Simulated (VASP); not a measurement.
# BaF2 (Fm-3m) in VASP: single point with PBE

Aim: the single point of BaF2 with PBE.

All numbers are computed with VASP 6.6.1; they aren't measurements. Logs are shortened: lines on timing, memory, paths and dates and some standing lists are left out, and cuts for length are marked.

## Step 1: The crystal as given

Symmetry: Fm-3m, No. 225, cubic system. Conventional cell: a = 6.245 Å, b = 6.245 Å, c = 6.245 Å, α = 90.00°, β = 90.00°, γ = 90.00°. Ba (site symmetry m-3m) has 8 F at 2.70 Å as nearest neighbours. Around F (site symmetry -43m) lie 4 Ba at 2.70 Å.

The cell comes from a database or a generator and needn't be the stable form of this composition.

## Step 2: Single point, PBE

INCAR

```
SYSTEM = BaF2
PREC     = Accurate       ! precision mode
ENCUT    = 520            ! plane-wave cutoff, eV
EDIFF    = 1E-6           ! SCF threshold, eV
ISMEAR   = 0              ! smearing method
SIGMA    = 0.01           ! smearing width, eV
LREAL    = .FALSE.        ! projectors in reciprocal space
LASPH    = .TRUE.         ! aspherical terms in the spheres
NELM     = 60             ! most SCF steps
ALGO     = Normal         ! electronic algorithm
ISIF     = 2              ! what is computed and relaxed
LWAVE    = .FALSE.        ! write WAVECAR
LCHARG   = .FALSE.        ! write CHGCAR
GGA      = PE             ! functional
NBANDS   = 19             ! bands
```

KPOINTS

```
regular mesh
0
G
  8 8 8
  0 0 0
```

POSCAR

```
BaF2
1.0
    0.0000000000      3.1223707978      3.1223707978
    3.1223707978      0.0000000000      3.1223707978
    3.1223707978      3.1223707978      0.0000000000
Ba F
1 2
Direct
    0.0000000000      0.0000000000      0.0000000000
    0.2500000000      0.2500000000      0.2500000000
    0.7500000000      0.7500000000      0.7500000000
```

Potentials or basis: VASP PAW PBE potentials, release 64 (Ba_sv, F).

Started as:

```sh
$ cat potpaw_PBE.64/Ba_sv/POTCAR potpaw_PBE.64/F/POTCAR > POTCAR
$ mpirun -np 1 vasp_std > vasp.out
```

OUTCAR:

```text
SYSTEM = BaF2
   PREC = Accurate
   ENCUT = 520
   EDIFF = 1E-6
   ISMEAR = 0
   LREAL = .FALSE.
   LASPH = .TRUE.
   NELM = 60
   ISIF = 2
   GGA = PE

 ion  position               nearest neighbor table
   1  0.000  0.000  0.000-   3 2.70   3 2.70   3 2.70   2 2.70   2 2.70   2 2.70   3 2.70   2 2.70

   2  0.250  0.250  0.250-   1 2.70   1 2.70   1 2.70   1 2.70
   3  0.750  0.750  0.750-   1 2.70   1 2.70   1 2.70   1 2.70

  LATTYP: Found a face centered cubic cell.
 ALAT       =     6.2447415956

  Lattice vectors:

 A1 = (   0.0000000000,   3.1223707978,   3.1223707978)
 A2 = (   3.1223707978,   0.0000000000,   3.1223707978)
 A3 = (   3.1223707978,   3.1223707978,   0.0000000000)

Analysis of symmetry for initial positions (statically):
=====================================================================
 Subroutine PRICEL returns:
 Original cell was already a primitive cell.

 Routine SETGRP: Setting up the symmetry group for a
 face centered cubic supercell.

 Subroutine GETGRP returns: Found 48 space group operations
 (whereof 48 operations were pure point group operations)
 out of a pool of 48 trial point group operations.

The static configuration has the point symmetry O_h .

Analysis of symmetry for dynamics (positions and initial velocities):
=====================================================================
 Subroutine PRICEL returns:
 Original cell was already a primitive cell.

 Routine SETGRP: Setting up the symmetry group for a
 face centered cubic supercell.

 Subroutine GETGRP returns: Found 48 space group operations
 (whereof 48 operations were pure point group operations)
 out of a pool of 48 trial point group operations.

The dynamic configuration has the point symmetry O_h .

 Subroutine INISYM returns: Found 48 space group operations
 (whereof 48 operations are pure point group operations),
 and found     1 'primitive' translations

----------------------------------------------------------------------------------------

                                     Primitive cell

  volume of cell :      60.8812

  direct lattice vectors                    reciprocal lattice vectors
     0.000000000  3.122370798  3.122370798    -0.160134729  0.160134729  0.160134729
     3.122370798  0.000000000  3.122370798     0.160134729 -0.160134729  0.160134729
     3.122370798  3.122370798  0.000000000     0.160134729  0.160134729 -0.160134729

  length of vectors
     4.415699129  4.415699129  4.415699129     0.277361486  0.277361486  0.277361486

  position of ions in fractional coordinates (direct lattice)
     0.000000000  0.000000000  0.000000000
     0.250000000  0.250000000  0.250000000
     0.750000000  0.750000000  0.750000000

  ion indices of the primitive-cell ions
   primitive index   ion index
                 1           1
                 2           2
                 3           3

----------------------------------------------------------------------------------------

 KPOINTS: regular mesh

Automatic generation of k-mesh.
 Grid dimensions read from file:
 generate k-points for:    8    8    8

 Generating k-lattice:

  Cartesian coordinates                     Fractional coordinates (reciprocal lattice)
    -0.020016841  0.020016841  0.020016841     0.125000000  0.000000000  0.000000000
     0.020016841 -0.020016841  0.020016841     0.000000000  0.125000000  0.000000000
     0.020016841  0.020016841 -0.020016841     0.000000000  0.000000000  0.125000000

  Length of vectors
     0.034670186  0.034670186  0.034670186

  Shift w.r.t. Gamma in fractional coordinates (k-lattice)
     0.000000000  0.000000000  0.000000000

 Subroutine IBZKPT returns following result:
 ===========================================

 Found     29 irreducible k-points:

 Following reciprocal coordinates:
            Coordinates               Weight
  0.000000  0.000000  0.000000      1.000000
  0.125000  0.000000  0.000000      8.000000
  0.250000  0.000000  0.000000      8.000000
  0.375000  0.000000  0.000000      8.000000
  0.500000  0.000000  0.000000      4.000000
  0.125000  0.125000  0.000000      6.000000
[... 16 lines left out ...]
  0.500000  0.250000  0.125000     48.000000
 -0.375000  0.250000  0.125000     24.000000
 [... further k-points ...]
   k-points           NKPTS =     29   k-points in BZ     NKDIM =     29   number of bands    NBANDS=     19
   number of dos      NEDOS =    301   number of ions     NIONS =      3
   total plane-waves  NPLWV =  46656
   dimension x,y,z NGX =    36 NGY =   36 NGZ =   36
   dimension x,y,z NGXF=    72 NGYF=   72 NGZF=   72
   ions per type =               1   2
   NGX,Y,Z   is equivalent  to a cutoff of  13.55, 13.55, 13.55 a.u.
   NGXF,Y,Z  is equivalent  to a cutoff of  27.11, 27.11, 27.11 a.u.
 SYSTEM =  BaF2
   PREC   = accura    normal or accurate (medium, high low for compatibility)
   ISTART =      0    job   : 0-new  1-cont  2-samecut
   ICHARG =      2    charge: 1-file 2-atom 10-const
   ISPIN  =      1    spin polarized calculation?
   LNONCOLLINEAR =      F non collinear calculations
   LSORBIT =      F    spin-orbit coupling
   LASPH  =      T    aspherical Exc in radial PAW
   ENCUT  =  520.0 eV  38.22 Ry    6.18 a.u.   8.21  8.21  8.21*2*pi/ulx,y,z
   NELM   =     60;   NELMIN=  2; NELMDL= -5     # of ELM steps
   EDIFF  = 0.1E-05   stopping-criterion for ELM
   LREAL  =      F    real-space projection
   EDIFFG = 0.1E-04   stopping-criterion for IOM
   NSW    =      0    number of steps for IOM
   IBRION =     -1    ionic relax: 0-MD 1-quasi-New 2-CG
   NFREE  =      0    steps in history (QN), initial steepest desc. (CG)
   ISIF   =      2    stress and relaxation
   ISYM   =      2    0-nonsym 1-usesym 2-fastsym
   POTIM  = 0.5000    time-step for ionic-motion
   TEBEG  =    0.0;   TEEND  =   0.0 temperature during run
   PSTRESS=    0.0 pullay stress
   NELECT =      24.0000    total number of electrons
   NUPDOWN=      -1.0000    fix difference up-down
   EMIN   =  10.00;   EMAX   =-10.00  energy-range for DOS
   EFERMI =   0.00;   METHOD = LEGACY
   ISMEAR =     0;   SIGMA  =   0.01  broadening in eV -4-tet -1-fermi 0-gaus
   EFERMI_NEDOS =   21; number of points for ismear=-14 and -15
   IALGO  =     38    algorithm
   IMIX   =      4    mixing-type and parameters
     AMIX     =   0.40;   BMIX     =  1.00
     AMIX_MAG =   1.60;   BMIX_MAG =  1.00
  volume/ion in A,a.u.               =      20.29       136.95
  Fermi-wavevector in a.u.,A,eV,Ry     =   1.200376  2.268382 19.604681  1.440903
  Thomas-Fermi vector in A             =   2.336214
   LORBIT       =      0    0 simple, 1 ext, 2 COOP (PROOUT), +10 PAW based schemes
   GGA     = PE    functional components
   LHFCALC =     F    Hartree Fock is set to
   AEXX    =    0.0000 exact exchange contribution
   IVDW    =     0    specifies the selected vdW correction
   LEPSILON=     F    determine dielectric tensor
   LRPA    =     F    only Hartree local field effects (RPA)
 non-spin polarized calculation
 Gauss-broadening in eV      SIGMA  =   0.01
  energy-cutoff  :      520.00
  volume of cell :       60.88
 maximum number of plane-waves:      1676
 NGX is ok and might be reduce to    36
   NGX = 17   NGY = 17   NGZ = 17

 number of electron      24.0000013 magnetization

 Free energy of the ion-electron system (eV)
  ---------------------------------------------------
  ext. energy  EPLUGINS =         0.00000000
  ---------------------------------------------------
  free energy    TOTEN  =       -17.12416889 eV

  energy without entropy =      -17.12416889  energy(sigma->0) =      -17.12416889

 E-fermi :  -2.0883     XC(G=0):  -8.6027

 val. band max:       -2.1572535345   @ k =  -0.2500   0.2500   0.0000
 cond. band min:       4.5113217978   @ k =   0.0000   0.0000   0.0000
 fundamental gap:      6.6685753323
 Fermi energy:        -2.0883133296

 k-point     1 :       0.0000    0.0000    0.0000
  band No.  band energies     occupation
      1     -25.3156      2.00000
      2     -21.0559      2.00000
      3     -21.0336      2.00000
      4     -10.1810      2.00000
      5     -10.1810      2.00000
      6     -10.1810      2.00000
[... 11 lines left out ...]
     18       9.0578      0.00000
     19      13.1427      0.00000

 k-point     2 :       0.1250    0.0000    0.0000
  band No.  band energies     occupation
      1     -25.2897      2.00000
      2     -21.0724      2.00000
      3     -21.0637      2.00000
      4     -10.2069      2.00000
      5     -10.2031      2.00000
      6     -10.2031      2.00000
[... 11 lines left out ...]
     18       9.0723      0.00000
     19      12.4744      0.00000

 k-point     3 :       0.2500    0.0000    0.0000
  band No.  band energies     occupation
      1     -25.2254      2.00000
      2     -21.1550      2.00000
      3     -21.0954      2.00000
      4     -10.2635      2.00000
      5     -10.2550      2.00000
      6     -10.2550      2.00000
[... 11 lines left out ...]
     18       9.1249      0.00000
     19      11.4561      0.00000

 k-point     4 :       0.3750    0.0000    0.0000
  band No.  band energies     occupation
      1     -25.1580      2.00000
      2     -21.2444      2.00000
      3     -21.1237      2.00000
      4     -10.3127      2.00000
      5     -10.3053      2.00000
      6     -10.3053      2.00000
[... 11 lines left out ...]
     18       9.2084      0.00000
     19      11.1996      0.00000

 k-point     5 :       0.5000    0.0000    0.0000
  band No.  band energies     occupation
      1     -25.1292      2.00000
      2     -21.2830      2.00000
      3     -21.1355      2.00000
      4     -10.3312      2.00000
      5     -10.3256      2.00000
      6     -10.3256      2.00000
[... 11 lines left out ...]
     18       9.2553      0.00000
     19      11.5005      0.00000
[... 334 lines left out ...]
      2     -21.3532      2.00000
      3     -21.1726      2.00000
      4     -10.5383      2.00000
      5     -10.5383      2.00000
      6     -10.0385      2.00000
[... 11 lines left out ...]
     18      10.5350      0.00000
     19      12.5143      0.00000

 k-point    22 :       0.3750    0.2500    0.1250
  band No.  band energies     occupation
      1     -25.1759      2.00000
      2     -21.1998      2.00000
      3     -21.1369      2.00000
      4     -10.3592      2.00000
      5     -10.3511      2.00000
      6     -10.1794      2.00000
[... 11 lines left out ...]
     18       9.4657      0.00000
     19      12.0570      0.00000

 k-point    23 :       0.5000    0.2500    0.1250
  band No.  band energies     occupation
      1     -25.1206      2.00000
      2     -21.2518      2.00000
      3     -21.1804      2.00000
      4     -10.4188      2.00000
      5     -10.3542      2.00000
      6     -10.2364      2.00000
[... 11 lines left out ...]
     18       9.9470      0.00000
     19      11.6995      0.00000

 k-point    24 :      -0.3750    0.2500    0.1250
  band No.  band energies     occupation
      1     -25.0970      2.00000
      2     -21.2733      2.00000
      3     -21.1992      2.00000
      4     -10.4427      2.00000
      5     -10.3082      2.00000
      6     -10.3067      2.00000
[... 11 lines left out ...]
     18      10.2710      0.00000
     19      11.5245      0.00000

 [... further k-points ...]
[... 5 lines left out ...]
  --------------------------------------------------------------------------------------
  -------------------------------------------------------------------------------------
  Total        0.3878513      0.3878513      0.3878513     -0.0000000     -0.0000000      0.0000000
  in kB       10.2068656     10.2068656     10.2068656     -0.0000000     -0.0000000      0.0000000
  external PRESSURE =      10.2068656 kB  Pullay stress =       0.0000000 kB

 VOLUME and BASIS-vectors are now :
 -----------------------------------------------------------------------------
  energy-cutoff  :      520.00
  volume of cell :       60.88
      direct lattice vectors                 reciprocal lattice vectors
     0.000000000  3.122370798  3.122370798    -0.160134729  0.160134729  0.160134729
     3.122370798  0.000000000  3.122370798     0.160134729 -0.160134729  0.160134729
     3.122370798  3.122370798  0.000000000     0.160134729  0.160134729 -0.160134729

 POSITION                                       TOTAL-FORCE (eV/Angst)
 -----------------------------------------------------------------------------------
      0.00000      0.00000      0.00000        -0.000000     -0.000000      0.000000
      1.56119      1.56119      1.56119         0.000000      0.000000     -0.000000
      4.68356      4.68356      4.68356         0.000000      0.000000      0.000000
 -----------------------------------------------------------------------------------
    total drift:                                0.000000      0.000000      0.000000

  FREE ENERGIE OF THE ION-ELECTRON SYSTEM (eV)
  ---------------------------------------------------
  free  energy   TOTEN  =       -17.1241688903 eV

  energy  without entropy=      -17.1241688903  energy(sigma->0) =      -17.12416889
```

Run time: 20 s. Hardware: 1 thread of Intel Xeon 6975P-C (Granite Rapids), shared host; peak memory 0.21 GiB.

Results:

| Quantity | Value |
| --- | --- |
| Free energy | -17.1242 eV |
| Pressure | 1.0 GPa |
| Band gap on the k mesh | 6.67 eV, indirect (least direct gap 6.73 eV) |

Levels at points of the mesh, in eV from the valence-band top:
```csv
k point,band 10,band 11,band 12,band 13,band 14,band 15
"(0.00, 0.00, 0.00)",-0.07,-0.07,-0.07,6.67,9.10,9.10
"(0.50, 0.00, 0.00)",-0.35,-0.17,-0.17,8.97,9.09,9.09
"(0.50, 0.50, 0.00)",-0.33,-0.33,-0.11,7.20,8.89,10.53
```

Caveat: spin-orbit coupling is left out, which moves the levels of the heavy elements. A k mesh can miss the band edges.
